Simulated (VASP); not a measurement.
# HgO under changes of volume

One of the cells (15.312 Å³/atom); the others are scaled copies at fixed shape and fractional positions:

```xyz
2
Lattice="0.0000 2.4832 2.4832 2.4832 0.0000 2.4832 2.4832 2.4832 0.0000" Properties=species:S:1:pos:R:3 pbc="T T T"
Hg    0.0000    0.0000    0.0000
O     2.4832    2.4832    2.4832
```

The cell comes from a database or a generator and needn't be the stable form of this composition.

| Quantity | Value |
| --- | --- |
| Program | VASP 6.6.1 |
| Functional | PBE |
| Potentials or basis | VASP PAW PBE potentials, release 64 (Hg, O) |
| Cutoff | 520 eV |
| k mesh | 9 × 9 × 9 |
| Occupations | fermi-dirac, width 0.05 eV |
| Spin | no spin polarisation |

| volume (Å³/atom) | energy over the lowest point (meV/atom) | pressure (GPa) |
| --- | --- | --- |
| 14.112 | ? | ? |
| 14.412 | 8.66 | 5.2 |
| 14.712 | 1.17 | 2.5 |
| 15.312 | 0.00 | -2.1 |
| 15.613 | 5.31 | -3.9 |
| 15.913 | 13.93 | -5.6 |

What does the run at 14.112 Å³/atom give?

Energy over the lowest point 21.60 meV/atom; pressure 8.2 GPa.

Worked out: A Birch-Murnaghan fit of order 3 (a polynomial in V^(-2/3)) to the other rows has its minimum at 15.05 Å³/atom with B0 = V·E''(V) = 112 GPa and B' = 5.1. It gives 21.56 meV/atom at 14.112 Å³/atom, against the run's 21.60, and -dE/dV = 8.5 GPa, against 8.2.

Energies are extrapolated to zero smearing.

Cost: 6 timed runs behind this (PBE equation of state; inputs of 2 atoms) took 8.8 to 13 s of wall time each (median 11 s), on one MPI rank of Intel Xeon 6975P-C (Granite Rapids). Launch command: `mpirun -np 1 vasp_std > vasp.out`. The hosts were shared with other jobs.
